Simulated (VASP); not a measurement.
# SiRu (Pm-3m) in VASP: further runs

The runs below take SiRu through relaxation of cell and atoms, single point, with PBE+D3(BJ), PBEsol.

Program: VASP 6.6.1. These are calculated values, not measurements. Logs are shortened: lines on timing, memory, paths and dates and some standing lists are left out, and cuts for length are marked.

### Step 1. The structure

The structure is cubic, space group Pm-3m (No. 221). The conventional cell has a = 2.916 Å, b = 2.916 Å, c = 2.916 Å, α = 90.00°, β = 90.00°, γ = 90.00°. Around Si (site symmetry m-3m) lie 8 Ru at 2.53 Å. Ru (site symmetry m-3m) is surrounded by 8 Si at 2.53 Å.

The cell comes from a database or a generator and needn't be the stable form of this composition.

### Step 2. Relaxation of cell and atoms, PBE+D3(BJ)

INCAR

```
PREC = Accurate ; ENCUT = 600
EDIFF = 1E-7 ; ISMEAR = 0
SIGMA = 0.1 ; LREAL = False
LASPH = True ; NELM = 100
ALGO = Normal ; ISIF = 3
LWAVE = False ; LCHARG = False
GGA = PE ; IVDW = 12
IBRION = 2 ; NSW = 90
EDIFFG = -0.005
```

KPOINTS

```
Automatic mesh
0
Gamma
  14 14 14
```

POSCAR

```
SiRu
1.0
    2.9161240700      0.0000000000      0.0000000000
    0.0000000000      2.9161240700      0.0000000000
    0.0000000000      0.0000000000      2.9161240700
Si Ru
1 1
Direct
    0.5000000000      0.5000000000      0.5000000000
    0.0000000000      0.0000000000      0.0000000000
```

Potentials or basis: VASP PAW PBE potentials, release 64 (Si, Ru_pv).

The run is started by

```sh
$ cat potpaw_PBE.64/Si/POTCAR potpaw_PBE.64/Ru_pv/POTCAR > POTCAR
$ mpirun -np 1 vasp_std > vasp.out
```

OUTCAR:

```text
PREC = Accurate
   ENCUT = 600
   EDIFF = 1E-7
   ISMEAR = 0
   LREAL = False
   LASPH = True
   NELM = 100
   ISIF = 3
   GGA = PE
   IVDW = 12
   IBRION = 2
   NSW = 90
   EDIFFG = -0.005
 IVDW          = 12

 ion  position               nearest neighbor table
   1  0.500  0.500  0.500-   2 2.53   2 2.53   2 2.53   2 2.53   2 2.53   2 2.53   2 2.53   2 2.53

   2  0.000  0.000  0.000-   1 2.53   1 2.53   1 2.53   1 2.53   1 2.53   1 2.53   1 2.53   1 2.53

  LATTYP: Found a simple cubic cell.
 ALAT       =     2.9161240700

  Lattice vectors:

 A1 = (   2.9161240700,   0.0000000000,   0.0000000000)
 A2 = (   0.0000000000,   2.9161240700,   0.0000000000)
 A3 = (   0.0000000000,   0.0000000000,   2.9161240700)

Analysis of symmetry for initial positions (statically):
=====================================================================
 Subroutine PRICEL returns:
 Original cell was already a primitive cell.

 Routine SETGRP: Setting up the symmetry group for a
 simple cubic supercell.

 Subroutine GETGRP returns: Found 48 space group operations
 (whereof 48 operations were pure point group operations)
 out of a pool of 48 trial point group operations.

The static configuration has the point symmetry O_h .

Analysis of symmetry for dynamics (positions and initial velocities):
=====================================================================
 Subroutine PRICEL returns:
 Original cell was already a primitive cell.

 Routine SETGRP: Setting up the symmetry group for a
 simple cubic supercell.

 Subroutine GETGRP returns: Found 48 space group operations
 (whereof 48 operations were pure point group operations)
 out of a pool of 48 trial point group operations.

The dynamic configuration has the point symmetry O_h .

 Subroutine INISYM returns: Found 48 space group operations
 (whereof 48 operations are pure point group operations),
 and found     1 'primitive' translations

----------------------------------------------------------------------------------------

                                     Primitive cell

  volume of cell :      24.7981

  direct lattice vectors                    reciprocal lattice vectors
     2.916124070  0.000000000  0.000000000     0.342920938  0.000000000  0.000000000
     0.000000000  2.916124070  0.000000000     0.000000000  0.342920938  0.000000000
     0.000000000  0.000000000  2.916124070     0.000000000  0.000000000  0.342920938

  length of vectors
     2.916124070  2.916124070  2.916124070     0.342920938  0.342920938  0.342920938

  position of ions in fractional coordinates (direct lattice)
     0.500000000  0.500000000  0.500000000
     0.000000000  0.000000000  0.000000000

  ion indices of the primitive-cell ions
   primitive index   ion index
                 1           1
                 2           2

----------------------------------------------------------------------------------------

 KPOINTS: Automatic mesh

Automatic generation of k-mesh.
 Grid dimensions read from file:
 generate k-points for:   14   14   14

 Generating k-lattice:

  Cartesian coordinates                     Fractional coordinates (reciprocal lattice)
     0.024494353  0.000000000  0.000000000     0.071428571  0.000000000  0.000000000
     0.000000000  0.024494353  0.000000000     0.000000000  0.071428571  0.000000000
     0.000000000  0.000000000  0.024494353     0.000000000  0.000000000  0.071428571

  Length of vectors
     0.024494353  0.024494353  0.024494353

  Shift w.r.t. Gamma in fractional coordinates (k-lattice)
     0.000000000  0.000000000  0.000000000

 Subroutine IBZKPT returns following result:
 ===========================================

 Found    120 irreducible k-points:

 Following reciprocal coordinates:
            Coordinates               Weight
  0.000000  0.000000  0.000000      1.000000
  0.071429  0.000000  0.000000      6.000000
  0.142857  0.000000  0.000000      6.000000
  0.214286  0.000000  0.000000      6.000000
  0.285714  0.000000  0.000000      6.000000
  0.357143  0.000000  0.000000      6.000000
[... 16 lines left out ...]
  0.285714  0.214286  0.000000     24.000000
  0.357143  0.214286  0.000000     24.000000
 [... further k-points ...]
   k-points           NKPTS =    120   k-points in BZ     NKDIM =    120   number of bands    NBANDS=     13
   number of dos      NEDOS =    301   number of ions     NIONS =      2
   total plane-waves  NPLWV =  13824
   dimension x,y,z NGX =    24 NGY =   24 NGZ =   24
   dimension x,y,z NGXF=    48 NGYF=   48 NGZF=   48
   ions per type =               1   1
   NGX,Y,Z   is equivalent  to a cutoff of  13.68, 13.68, 13.68 a.u.
   NGXF,Y,Z  is equivalent  to a cutoff of  27.36, 27.36, 27.36 a.u.
 SYSTEM =  unknown system
   PREC   = accura    normal or accurate (medium, high low for compatibility)
   ISTART =      0    job   : 0-new  1-cont  2-samecut
   ICHARG =      2    charge: 1-file 2-atom 10-const
   ISPIN  =      1    spin polarized calculation?
   LNONCOLLINEAR =      F non collinear calculations
   LSORBIT =      F    spin-orbit coupling
   LASPH  =      T    aspherical Exc in radial PAW
   ENCUT  =  600.0 eV  44.10 Ry    6.64 a.u.   5.82  5.82  5.82*2*pi/ulx,y,z
   NELM   =    100;   NELMIN=  2; NELMDL= -5     # of ELM steps
   EDIFF  = 0.1E-06   stopping-criterion for ELM
   LREAL  =      F    real-space projection
   EDIFFG = -.5E-02   stopping-criterion for IOM
   NSW    =     90    number of steps for IOM
   IBRION =      2    ionic relax: 0-MD 1-quasi-New 2-CG
   NFREE  =      1    steps in history (QN), initial steepest desc. (CG)
   ISIF   =      3    stress and relaxation
   ISYM   =      2    0-nonsym 1-usesym 2-fastsym
   POTIM  = 0.5000    time-step for ionic-motion
   TEBEG  =    0.0;   TEEND  =   0.0 temperature during run
   PSTRESS=    0.0 pullay stress
   NELECT =      18.0000    total number of electrons
   NUPDOWN=      -1.0000    fix difference up-down
   EMIN   =  10.00;   EMAX   =-10.00  energy-range for DOS
   EFERMI =   0.00;   METHOD = LEGACY
   ISMEAR =     0;   SIGMA  =   0.10  broadening in eV -4-tet -1-fermi 0-gaus
   EFERMI_NEDOS =   21; number of points for ismear=-14 and -15
   IALGO  =     38    algorithm
   IMIX   =      4    mixing-type and parameters
     AMIX     =   0.40;   BMIX     =  1.00
     AMIX_MAG =   1.60;   BMIX_MAG =  1.00
  volume/ion in A,a.u.               =      12.40        83.67
  Fermi-wavevector in a.u.,A,eV,Ry     =   1.471272  2.780301 29.451737  2.164642
  Thomas-Fermi vector in A             =   2.586428
   LORBIT       =      0    0 simple, 1 ext, 2 COOP (PROOUT), +10 PAW based schemes
   GGA     = PE    functional components
   LHFCALC =     F    Hartree Fock is set to
   AEXX    =    0.0000 exact exchange contribution
   IVDW    =    12    specifies the selected vdW correction
   LEPSILON=     F    determine dielectric tensor
   LRPA    =     F    only Hartree local field effects (RPA)
 conjugate gradient relaxation of ions
 non-spin polarized calculation
 Gauss-broadening in eV      SIGMA  =   0.10
  energy-cutoff  :      600.00
  volume of cell :       24.80
 maximum number of plane-waves:       852
 NGX is ok and might be reduce to    24
   NGX = 11   NGY = 11   NGZ = 11

--------------------------------------- Ionic step        1  -------------------------------------------

 number of electron      18.0000002 magnetization

 Free energy of the ion-electron system (eV)
  ---------------------------------------------------
  ext. energy  EPLUGINS =         0.00000000
  ---------------------------------------------------
  free energy    TOTEN  =       -15.90050574 eV

  energy without entropy =      -15.89909049  energy(sigma->0) =      -15.89979811

------------------------ aborting loop because EDIFF is reached ----------------------------------------

 Edisp (eV)   -1.17500

 E8    (eV) :    -0.5108

  FORCE on cell =-STRESS in cart. coord.  units (eV):
  Direction    XX          YY          ZZ          XY          YZ          ZX
  --------------------------------------------------------------------------------------
  -------------------------------------------------------------------------------------
  Total      -0.39641    -0.39641    -0.39641     0.00000     0.00000    -0.00000
  in kB     -25.61191   -25.61191   -25.61191     0.00000     0.00000    -0.00000
  external pressure =      -25.61 kB  Pullay stress =        0.00 kB
[... 61 lines left out ...]
  energy  without entropy=      -17.0681062686  energy(sigma->0) =      -17.06877093

--------------------------------------- Ionic step        3  -------------------------------------------

 number of electron      18.0000002 magnetization

 Free energy of the ion-electron system (eV)
  ---------------------------------------------------
  ext. energy  EPLUGINS =         0.00000000
  ---------------------------------------------------
  free energy    TOTEN  =       -15.89068857 eV

  energy without entropy =      -15.88929084  energy(sigma->0) =      -15.88998970

 E-fermi :  13.6999     XC(G=0): -13.2981

 val. band max:       13.6825140961   @ k =   0.5000   0.4286   0.3571
 cond. band min:      13.7873871205   @ k =   0.5000   0.5000   0.4286
 fundamental gap:      0.1048730244
 Fermi energy:        13.6998689610

 k-point     1 :       0.0000    0.0000    0.0000
  band No.  band energies     occupation
      1     -29.2602      2.00000
      2     -29.2602      2.00000
      3     -29.2602      2.00000
      4       0.3158      2.00000
      5       8.4055      2.00000
      6       8.4055      2.00000
      7      12.7028      2.00000
      8      12.7028      2.00000
      9      12.7028      2.00000
     10      16.2711      0.00000
     11      16.2711      0.00000
     12      16.2711      0.00000
     13      23.0648      0.00000
[... 353 lines left out ...]
 k-point    24 :       0.3571    0.2143    0.0000
  band No.  band energies     occupation
      1     -29.4832      2.00000
      2     -29.3490      2.00000
      3     -29.2289      2.00000
      4       3.1799      2.00000
      5       7.2139      2.00000
      6       9.2209      2.00000
      7      10.2559      2.00000
      8      10.8177      2.00000
      9      12.0555      2.00000
     10      14.6038      0.00000
     11      17.6425      0.00000
     12      20.7344      0.00000
     13      20.8612      0.00000

 [... further k-points ...]

------------------------ aborting loop because EDIFF is reached ----------------------------------------

 Edisp (eV)   -1.18673

 E8    (eV) :    -0.5160

  FORCE on cell =-STRESS in cart. coord.  units (eV):
  Direction    XX          YY          ZZ          XY          YZ          ZX
  --------------------------------------------------------------------------------------
  -------------------------------------------------------------------------------------
  Total      -0.00001    -0.00001    -0.00001    -0.00000     0.00000     0.00000
  in kB      -0.00054    -0.00054    -0.00054    -0.00000     0.00000     0.00000
  external pressure =       -0.00 kB  Pullay stress =        0.00 kB
[... 17 lines left out ...]
  FREE ENERGIE OF THE ION-ELECTRON SYSTEM (eV)
  ---------------------------------------------------
  free  energy   TOTEN  =       -17.0774195822 eV

  energy  without entropy=      -17.0760218482  energy(sigma->0) =      -17.07672072

 reached required accuracy - stopping structural energy minimisation
```

It took 38 s on 1 thread of Intel Xeon Platinum 8488C (Sapphire Rapids), shared host; peak memory 0.18 GiB.

Results:

```yaml
Free_energy: -17.0774 eV
Relaxed_volume: 12.28 Å³/atom
Relaxed_cell: a = 2.907 Å, b = 2.907 Å, c = 2.907 Å, α = 90.00°, β = 90.00°, γ = 90.00°
Space_group_after_relaxing_to_0.05_Å: Pm-3m (No. 221)
Energy_gained_by_relaxing: 1.0 meV/atom
Ionic_steps: 3
Pressure_after_relaxing: 0.0 GPa
Band_gap_on_the_k_mesh: none (metal or under the smearing width)
Dispersion_energy_per_atom: -0.593 eV
```

Step by step:
```csv
step,energy change (eV),largest force (eV/Å),pressure (GPa),volume (Å³)
1,0.0000,0.0000,-2.56,24.80
2,0.0061,0.0000,5.57,24.09
3,-0.0019,0.0000,0.00,24.56
```

Final structure:
```yaml
crystal:
  lattice:
    - [2.90690, 0.00000, 0.00000]
    - [0.00000, 2.90690, 0.00000]
    - [0.00000, 0.00000, 2.90690]
  atoms:
    - { symbol: Si, position: [0.50000, 0.50000, 0.50000] }
    - { symbol: Ru, position: [0.00000, 0.00000, 0.00000] }
```

Levels at points of the mesh, in eV from the Fermi level:
```csv
k point,band 7,band 8,band 9,band 10,band 11,band 12
"(0.00, 0.00, 0.00)",-1.00,-1.00,-1.00,2.57,2.57,2.57
"(0.50, 0.00, 0.00)",-3.47,-3.47,-0.65,1.12,5.30,8.90
"(0.50, 0.50, 0.00)",-4.38,-2.61,-2.61,0.62,3.30,4.44
"(0.50, 0.50, 0.50)",-3.28,0.73,0.73,2.73,2.73,2.73
```

Caveat: pairwise dispersion overbinds metals, which lowers pressure and volume.

### Step 3. Relaxation of cell and atoms, PBEsol

INCAR

```
PREC = Accurate ; ENCUT = 300
EDIFF = 1E-7 ; ISMEAR = 0
SIGMA = 0.1 ; LREAL = False
LASPH = True ; NELM = 100
ALGO = Normal ; ISIF = 3
LWAVE = False ; LCHARG = False
GGA = PS ; IBRION = 2
NSW = 90 ; EDIFFG = -0.005
```

KPOINTS is that of step 2.

POSCAR is that of step 2.

Potentials or basis: VASP PAW PBE potentials, release 64 (Si, Ru_pv).

The run is started by

```sh
$ cat potpaw_PBE.64/Si/POTCAR potpaw_PBE.64/Ru_pv/POTCAR > POTCAR
$ mpirun -np 1 vasp_std > vasp.out
```

OUTCAR:

```text
PREC = Accurate
   ENCUT = 300
   EDIFF = 1E-7
   ISMEAR = 0
   LREAL = False
   LASPH = True
   NELM = 100
   ISIF = 3
   GGA = PS
   IBRION = 2
   NSW = 90
   EDIFFG = -0.005

 ion  position               nearest neighbor table
   1  0.500  0.500  0.500-   2 2.53   2 2.53   2 2.53   2 2.53   2 2.53   2 2.53   2 2.53   2 2.53

   2  0.000  0.000  0.000-   1 2.53   1 2.53   1 2.53   1 2.53   1 2.53   1 2.53   1 2.53   1 2.53

  LATTYP: Found a simple cubic cell.
 ALAT       =     2.9161240700

  Lattice vectors:

 A1 = (   2.9161240700,   0.0000000000,   0.0000000000)
 A2 = (   0.0000000000,   2.9161240700,   0.0000000000)
 A3 = (   0.0000000000,   0.0000000000,   2.9161240700)

Analysis of symmetry for initial positions (statically):
=====================================================================
 Subroutine PRICEL returns:
 Original cell was already a primitive cell.
[... 270 lines left out ...]
      7      12.5965      2.00000
      8      12.5965      2.00000
      9      12.5965      2.00000
     10      16.1414      0.00000
     11      16.1414      0.00000
     12      16.1414      0.00000
     13      22.9892      0.00000
[... 354 lines left out ...]
  band No.  band energies     occupation
      1     -29.5416      2.00000
      2     -29.4066      2.00000
      3     -29.2861      2.00000
      4       3.0617      2.00000
      5       7.0738      2.00000
      6       9.0835      2.00000
      7      10.1207      2.00000
      8      10.7016      2.00000
      9      11.9443      2.00000
     10      14.4732      0.00000
     11      17.5174      0.00000
     12      20.6095      0.00000
     13      20.7440      0.00000

 [... further k-points ...]

------------------------ aborting loop because EDIFF is reached ----------------------------------------

  FORCE on cell =-STRESS in cart. coord.  units (eV):
  Direction    XX          YY          ZZ          XY          YZ          ZX
  --------------------------------------------------------------------------------------
  -------------------------------------------------------------------------------------
  Total       -0.0005131     -0.0005131     -0.0005131      0.0000000      0.0000000     -0.0000000
  in kB       -0.0334197     -0.0334197     -0.0334197      0.0000000      0.0000000     -0.0000000
  external PRESSURE =      -0.0334197 kB  Pullay stress =       0.0000000 kB
[... 17 lines left out ...]
  FREE ENERGIE OF THE ION-ELECTRON SYSTEM (eV)
  ---------------------------------------------------
  free  energy   TOTEN  =       -17.3441333234 eV

  energy  without entropy=      -17.3427573763  energy(sigma->0) =      -17.34344535

 reached required accuracy - stopping structural energy minimisation
```

OSZICAR:

```text
N       E                     dE             d eps       ncg     rms          rms(c)
DAV:   1     0.690082206298E+02    0.69008E+02   -0.77437E+03  3532   0.883E+02
DAV:   2    -0.168779167544E+02   -0.85886E+02   -0.83238E+02  3660   0.265E+02
DAV:   3    -0.181447617608E+02   -0.12668E+01   -0.12613E+01  3660   0.333E+01
[... 29 lines left out ...]
DAV:   5    -0.173441094686E+02   -0.27218E-04   -0.37103E-05  4070   0.487E-02    0.680E-02
DAV:   6    -0.173441328507E+02   -0.23382E-04   -0.30438E-05  3315   0.497E-02    0.568E-03
DAV:   7    -0.173441330379E+02   -0.18727E-06   -0.60700E-07  4620   0.601E-03    0.342E-03
DAV:   8    -0.173441333162E+02   -0.27826E-06   -0.22231E-08  1840   0.178E-03    0.282E-04
DAV:   9    -0.173441333234E+02   -0.72123E-08   -0.15103E-09  1595   0.307E-04
   3 F= -.17344133E+02 E0= -.17343445E+02  d E =-.135621E-02
```

Wall time 14 s (1 thread of Intel Xeon Platinum 8488C (Sapphire Rapids), shared host); peak memory 0.12 GiB.

What came out:

* Free energy: -17.3441 eV
* Relaxed volume: 12.30 Å³/atom
* Relaxed cell: a = 2.908 Å, b = 2.908 Å, c = 2.908 Å, α = 90.00°, β = 90.00°, γ = 90.00°
* Space group after relaxing (to 0.05 Å): Pm-3m (No. 221)
* Energy gained by relaxing: 0.7 meV/atom
* Ionic steps: 3
* Pressure after relaxing: 0.0 GPa
* Band gap on the k mesh: none (metal or under the smearing width)

The path:
```
step  energy change (eV)  largest force (eV/Å)  pressure (GPa)  volume (Å³)
   1              0.0000                0.0000           -2.16        24.80
   2              0.0043                0.0000            4.65        24.20
   3             -0.0014                0.0000            0.00        24.60
```

Final structure:
```xyz
2
Lattice="2.9083 0.0000 0.0000 0.0000 2.9083 0.0000 0.0000 0.0000 2.9083" Properties=species:S:1:pos:R:3 pbc="T T T"
Si    1.4542    1.4542    1.4542
Ru    0.0000    0.0000    0.0000
```

Caveat: the cutoff is under 1.25 times the usual one of these potentials, so pressure, stress and relaxed cells hold a basis-set (Pulay) error; the PAW data sets were made with another functional, which shifts forces and pressure a little.

(Part 1 of 2 ends here.)
